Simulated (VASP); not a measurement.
# SnP (Fm-3m) in VASP: notebook

Aim: see how the results for SnP move with the level of theory and the settings. Levels: PBE, LDA, r2SCAN+D4. Tasks: RPA correlation energy, phonons, band structure.

Program: VASP 6.6.1. These are calculated values, not measurements. Logs are shortened: lines on timing, memory, paths and dates and some standing lists are left out, and cuts for length are marked.

## 1. The crystal as given

Symmetry: Fm-3m, No. 225, cubic system. The conventional cell has a = 5.559 Å, b = 5.559 Å, c = 5.559 Å, α = 90.00°, β = 90.00°, γ = 90.00°. Sn (site symmetry m-3m) has 6 P at 2.78 Å as nearest neighbours. Around P (site symmetry m-3m) lie 6 Sn at 2.78 Å.

The cell comes from a database or a generator and needn't be the stable form of this composition.

## 2. RPA correlation energy, PBE (volume scaled by 0.96)

Input file POSCAR:

```
SnP
1.0
    0.0000000000      2.7417731433      2.7417731433
    2.7417731433      0.0000000000      2.7417731433
    2.7417731433      2.7417731433      0.0000000000
Sn P
1 1
Direct
    0.5000000000      0.5000000000      0.5000000000
    0.0000000000      0.0000000000      0.0000000000
```

Input file INCAR.step1:

```
PREC     = Accurate       # precision mode
ENCUT    = 400            # plane-wave cutoff, eV
EDIFF    = 1E-8           # SCF threshold, eV
ISMEAR   = 0              # smearing method
SIGMA    = 0.05           # smearing width, eV
LREAL    = F              # projectors in reciprocal space
LASPH    = T              # aspherical terms in the spheres
NELM     = 100            # most SCF steps
ALGO     = Normal         # electronic algorithm
LWAVE    = T              # write WAVECAR
LCHARG   = F              # write CHGCAR
GGA      = PE             # functional
```

Input file INCAR.step2:

```
PREC     = Accurate       # precision mode
ENCUT    = 400            # plane-wave cutoff, eV
EDIFF    = 1E-8           # SCF threshold, eV
ISMEAR   = 0              # smearing method
SIGMA    = 0.05           # smearing width, eV
LREAL    = F              # projectors in reciprocal space
LASPH    = T              # aspherical terms in the spheres
NELM     = 1              # most SCF steps
ALGO     = EIGENVAL       # electronic algorithm
LWAVE    = F              # write WAVECAR
LCHARG   = F              # write CHGCAR
GGA      = PE             # functional
LHFCALC  = T              # exact exchange
AEXX     = 1.0            # exact-exchange fraction
ALDAC    = 0.0          
AGGAC    = 0.0          
ISTART   = 1            
PRECFOCK = Fast
```

Input file INCAR.step3:

```
PREC     = Accurate       # precision mode
ENCUT    = 400            # plane-wave cutoff, eV
EDIFF    = 1E-8           # SCF threshold, eV
ISMEAR   = 0              # smearing method
SIGMA    = 0.05           # smearing width, eV
LREAL    = F              # projectors in reciprocal space
LASPH    = T              # aspherical terms in the spheres
NELM     = 1              # most SCF steps
ALGO     = Exact          # electronic algorithm
LWAVE    = T              # write WAVECAR
LCHARG   = F              # write CHGCAR
GGA      = PE             # functional
NBANDS   = 754            # bands
LOPTICS  = T              # frequency-dependent dielectric function
ISTART   = 1
```

Input file INCAR.step4:

```
PREC     = Accurate       # precision mode
ENCUT    = 400            # plane-wave cutoff, eV
EDIFF    = 1E-8           # SCF threshold, eV
ISMEAR   = 0              # smearing method
SIGMA    = 0.05           # smearing width, eV
LREAL    = F              # projectors in reciprocal space
LASPH    = T              # aspherical terms in the spheres
NELM     = 100            # most SCF steps
ALGO     = ACFDT          # electronic algorithm
LWAVE    = F              # write WAVECAR
LCHARG   = F              # write CHGCAR
GGA      = PE             # functional
NBANDS   = 754            # bands
ENCUTGW  = 200            # cutoff of the response function
NOMEGA   = 12             # frequency points
ISTART   = 1            
PRECFOCK = Fast
```

Input file KPOINTS:

```
regular mesh
0
Gamma
  4 4 4
```

Potentials or basis: VASP PAW PBE potentials, release 64 (Sn_d_GW, P_GW).

Command:

```console
$ cat potpaw_PBE.64/Sn_d_GW/POTCAR potpaw_PBE.64/P_GW/POTCAR > POTCAR
$ cp INCAR.step1 INCAR
$ mpirun -np 1 vasp_std > vasp.out
$ cp INCAR.step2 INCAR
$ mpirun -np 1 vasp_std > vasp.out
$ cp INCAR.step3 INCAR
$ mpirun -np 1 vasp_std > vasp.out
$ cp INCAR.step4 INCAR
$ mpirun -np 1 vasp_std > vasp.out
```

OUTCAR:

```text
PREC = Accurate
   ENCUT = 400
   EDIFF = 1E-8
   ISMEAR = 0
   LREAL = F
   LASPH = T
   NELM = 100
   GGA = PE
   ENCUTGW = 200
   ISTART = 1
   PRECFOCK = Fast

 ion  position               nearest neighbor table
   1  0.500  0.500  0.500-   2 2.74   2 2.74   2 2.74   2 2.74   2 2.74   2 2.74
   2  0.000  0.000  0.000-   1 2.74   1 2.74   1 2.74   1 2.74   1 2.74   1 2.74

  LATTYP: Found a face centered cubic cell.
 ALAT       =     5.4835462866

  Lattice vectors:

 A1 = (   0.0000000000,   2.7417731433,   2.7417731433)
 A2 = (   2.7417731433,   0.0000000000,   2.7417731433)
 A3 = (   2.7417731433,   2.7417731433,   0.0000000000)

Analysis of symmetry for initial positions (statically):
=====================================================================
 Subroutine PRICEL returns:
 Original cell was already a primitive cell.

 Routine SETGRP: Setting up the symmetry group for a
 face centered cubic supercell.

 Subroutine GETGRP returns: Found 48 space group operations
 (whereof 48 operations were pure point group operations)
 out of a pool of 48 trial point group operations.

The static configuration has the point symmetry O_h .

Analysis of symmetry for dynamics (positions and initial velocities):
=====================================================================
 Subroutine PRICEL returns:
 Original cell was already a primitive cell.

 Routine SETGRP: Setting up the symmetry group for a
 face centered cubic supercell.

 Subroutine GETGRP returns: Found 48 space group operations
 (whereof 48 operations were pure point group operations)
 out of a pool of 48 trial point group operations.

The dynamic configuration has the point symmetry O_h .

 Subroutine INISYM returns: Found 48 space group operations
 (whereof 48 operations are pure point group operations),
 and found     1 'primitive' translations

----------------------------------------------------------------------------------------

                                     Primitive cell

  volume of cell :      41.2216

  direct lattice vectors                    reciprocal lattice vectors
     0.000000000  2.741773143  2.741773143    -0.182363738  0.182363738  0.182363738
     2.741773143  0.000000000  2.741773143     0.182363738 -0.182363738  0.182363738
     2.741773143  2.741773143  0.000000000     0.182363738  0.182363738 -0.182363738

  length of vectors
     3.877452764  3.877452764  3.877452764     0.315863260  0.315863260  0.315863260

  position of ions in fractional coordinates (direct lattice)
     0.500000000  0.500000000  0.500000000
     0.000000000  0.000000000  0.000000000

  ion indices of the primitive-cell ions
   primitive index   ion index
                 1           1
                 2           2

----------------------------------------------------------------------------------------

 KPOINTS: regular mesh

Automatic generation of k-mesh.
 Grid dimensions read from file:
 generate k-points for:    4    4    4

 Generating k-lattice:

  Cartesian coordinates                     Fractional coordinates (reciprocal lattice)
    -0.045590935  0.045590935  0.045590935     0.250000000  0.000000000  0.000000000
     0.045590935 -0.045590935  0.045590935     0.000000000  0.250000000  0.000000000
     0.045590935  0.045590935 -0.045590935     0.000000000  0.000000000  0.250000000

  Length of vectors
     0.078965815  0.078965815  0.078965815

  Shift w.r.t. Gamma in fractional coordinates (k-lattice)
     0.000000000  0.000000000  0.000000000

 Subroutine IBZKPT returns following result:
 ===========================================

 Found      8 irreducible k-points:

 Following reciprocal coordinates:
            Coordinates               Weight
  0.000000  0.000000  0.000000      1.000000
  0.250000  0.000000  0.000000      8.000000
  0.500000  0.000000  0.000000      4.000000
  0.250000  0.250000  0.000000      6.000000
  0.500000  0.250000  0.000000     24.000000
 -0.250000  0.250000  0.000000     12.000000
  0.500000  0.500000  0.000000      3.000000
 -0.250000  0.500000  0.250000      6.000000
   k-points           NKPTS =      8   k-points in BZ     NKDIM =     64   number of bands    NBANDS=    754
   number of dos      NEDOS =    301   number of ions     NIONS =      2
   total plane-waves  NPLWV =  21952
   dimension x,y,z NGX =    28 NGY =   28 NGZ =   28
   dimension x,y,z NGXF=    56 NGYF=   56 NGZF=   56
   ions per type =               1   1
   NGX,Y,Z   is equivalent  to a cutoff of  12.01, 12.01, 12.01 a.u.
   NGXF,Y,Z  is equivalent  to a cutoff of  24.01, 24.01, 24.01 a.u.
 SYSTEM =  unknown system
   PREC   = accura    normal or accurate (medium, high low for compatibility)
   ISTART =      1    job   : 0-new  1-cont  2-samecut
   ICHARG =      0    charge: 1-file 2-atom 10-const
   ISPIN  =      1    spin polarized calculation?
   LNONCOLLINEAR =      F non collinear calculations
   LSORBIT =      F    spin-orbit coupling
   LASPH  =      T    aspherical Exc in radial PAW
   ENCUT  =  400.0 eV  29.40 Ry    5.42 a.u.   6.32  6.32  6.32*2*pi/ulx,y,z
   NELM   =    100;   NELMIN=  2; NELMDL=  0     # of ELM steps
   EDIFF  = 0.1E-07   stopping-criterion for ELM
   LREAL  =      F    real-space projection
   EDIFFG = 0.1E-06   stopping-criterion for IOM
   NSW    =      0    number of steps for IOM
   IBRION =     -1    ionic relax: 0-MD 1-quasi-New 2-CG
   NFREE  =      0    steps in history (QN), initial steepest desc. (CG)
   ISIF   =      0    stress and relaxation
   ISYM   =      3    0-nonsym 1-usesym 2-fastsym
   POTIM  = 0.5000    time-step for ionic-motion
   TEBEG  =    0.0;   TEEND  =   0.0 temperature during run
   PSTRESS=    0.0 pullay stress
   NELECT =      19.0000    total number of electrons
   NUPDOWN=      -1.0000    fix difference up-down
   EMIN   =  10.00;   EMAX   =-10.00  energy-range for DOS
   EFERMI =   0.00;   METHOD = LEGACY
   ISMEAR =     0;   SIGMA  =   0.05  broadening in eV -4-tet -1-fermi 0-gaus
   EFERMI_NEDOS =   21; number of points for ismear=-14 and -15
   IALGO  =     38    algorithm
   IMIX   =      4    mixing-type and parameters
     AMIX     =   0.40;   BMIX     =  1.00
     AMIX_MAG =   1.60;   BMIX_MAG =  1.00
  volume/ion in A,a.u.               =      20.61       139.09
  Fermi-wavevector in a.u.,A,eV,Ry     =   1.264594  2.389737 21.758416  1.599198
  Thomas-Fermi vector in A             =   2.397891
   LORBIT       =      0    0 simple, 1 ext, 2 COOP (PROOUT), +10 PAW based schemes
   GGA     = PE    functional components
   LHFCALC =     T    Hartree Fock is set to
   PRECFOCK=fast      Normal, Fast or Accurate (Low or Medium for compatibility)
   ENCUT4O =  -1.0   cutoff for four orbital integrals eV
   NKREDX  =     1    reduce k-point grid by
   NKREDY  =     1    reduce k-point grid by
   NKREDZ  =     1    reduce k-point grid by
   AEXX    =    1.0000 exact exchange contribution
   HFSCREEN=    0.0000 screening length (either q_TF or 0.3 A-1)
   HFSCREENC=   0.0000 screening length for correlation (either q_TF or 0.3 A-1)
   ENCUTFOCK=  -1.0 apply spherical cutoff to Coloumb kernel
   IVDW    =     0    specifies the selected vdW correction
   LEPSILON=     F    determine dielectric tensor
   LRPA    =     F    only Hartree local field effects (RPA)
   LRPAFORCE           =     F    calculate RPA forces
   ENCUTGW             = 200.0    cutoff for response function in eV
   ENCUTGWSOFT         = 160.0    soft cutoff for Coulomb kernel in GW response function in eV
   ENCUTLF             =  -1.0    cutoff for local field effects
   NELMGW              =     1    number of iterations in solving QP/BSE equation
   NELMHF              =     1    number of iterations in the inner HF iteration
   NKREDLFX            =     1    NKREDLFY  =   1   NKREDLFZ  =   1
 non-spin polarized calculation
 Gauss-broadening in eV      SIGMA  =   0.05
  energy-cutoff  :      400.00
  volume of cell :       41.22
 maximum number of plane-waves:       754
 NGX is ok and might be reduce to    28
  NGX = 14; NGY = 14; NGZ = 14
   NGX = 13   NGY = 13   NGZ = 13
 maximum number of plane-waves:       274

      cutoff energy     smooth cutoff   RPA   correlation   Hartree contr. to MP2
---------------------------------------------------------------------------------
            200.000           160.000      -25.6461786097      -47.7886292374
            190.476           152.381      -25.4804220941      -47.5772036532
            181.406           145.125      -25.3023242030      -47.3479823820
            172.768           138.214      -25.1094696520      -47.0975588981
            164.541           131.632      -24.9014050172      -46.8255109192
            156.705           125.364      -24.6811600341      -46.5354586174
            149.243           119.394      -24.4448826029      -46.2224221216
            142.136           113.709      -24.1943829958      -45.8890687488
  linear regression
  converged value                          -27.8178179312      -50.6382118590
```

It took 19 min on 1 thread of Intel Xeon 6975P-C (Granite Rapids), shared host; peak memory 0.81 GiB.

What came out:

| Property | Result |
| --- | --- |
| Band gap on the k mesh, mean-field level | none (metal or under the smearing width) |
| RPA correlation energy | -13.909 eV/atom |
| RPA total energy per cell | -44.518 eV |
| RPA correlation energy per cell | -27.818 eV |

Levels at points of the mesh, in eV from the Fermi level:
| k point | band 6 | band 7 | band 8 | band 9 | band 10 | band 11 | band 12 | band 13 |
| --- | --- | --- | --- | --- | --- | --- | --- | --- |
| (0.00, 0.00, 0.00) | -12.63 | -0.56 | -0.47 | -0.47 | -0.47 | 6.59 | 6.59 | 6.59 |
| (0.50, 0.00, 0.00) | -10.06 | -7.98 | -0.02 | -0.02 | 2.02 | 2.23 | 2.23 | 3.89 |
| (0.50, 0.50, 0.00) | -9.34 | -5.50 | -4.31 | -2.77 | -2.77 | 3.28 | 9.00 | 9.00 |

Caveat: the k mesh is coarse (spacing up to 0.50 Å⁻¹), so the values aren't converged; the ground state has no gap, which makes the many-body step unreliable.

(Part 1 of 2 ends here.)
